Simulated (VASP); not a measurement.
Write the native input for VASP 6.6.1 that does the following.

```
Task                   : single point
Functional             : PBE
Potentials or basis    : VASP PAW PBE potentials, release 64 (Nb_sv, Ir)
Cutoff                 : 520 eV
k mesh                 : 9 × 9 × 9
Occupations            : fermi-dirac, width 0.1 eV
Spin                   : no spin polarisation
Dipole correction      : no
Further INCAR settings : ALGO = Normal; EDIFF = 1e-06; NBANDS = 28
```

The structure of NbIr3 lies in POSCAR:

```
NbIr3
1.0
    3.9217858170      0.0000000000      0.0000000000
    0.0000000000      3.9217858170      0.0000000000
    0.0000000000      0.0000000000      3.9217858170
Nb Ir
1 3
Direct
    0.0000000000      0.0000000000      0.0000000000
    0.0000000000      0.5000000000      0.5000000000
    0.5000000000      0.0000000000      0.5000000000
    0.5000000000      0.5000000000      0.0000000000
```

These files were run (other wordings do the same):

INCAR

```
PREC = Accurate
ENCUT = 520
EDIFF = 1E-6
ISMEAR = -1
SIGMA = 0.1
LREAL = False
LASPH = True
NELM = 100
ALGO = Normal
ISIF = 2
LWAVE = False
LCHARG = False
GGA = PE
NBANDS = 28
```

KPOINTS

```
regular mesh
0
Gamma
  9 9 9
```

Potentials or basis: VASP PAW PBE potentials, release 64 (Nb_sv, Ir).

The run is started by

```bash
$ cat potpaw_PBE.64/Nb_sv/POTCAR potpaw_PBE.64/Ir/POTCAR > POTCAR
$ mpirun -np 1 vasp_std > vasp.out
```

It gave:

* Pressure: 0.0 GPa
* Band gap on the k mesh: none (metal or under the smearing width)

It took 60 s on 1 thread of AMD EPYC 7R13 Processor (Zen 3) (shared host), peak memory 0.17 GiB.
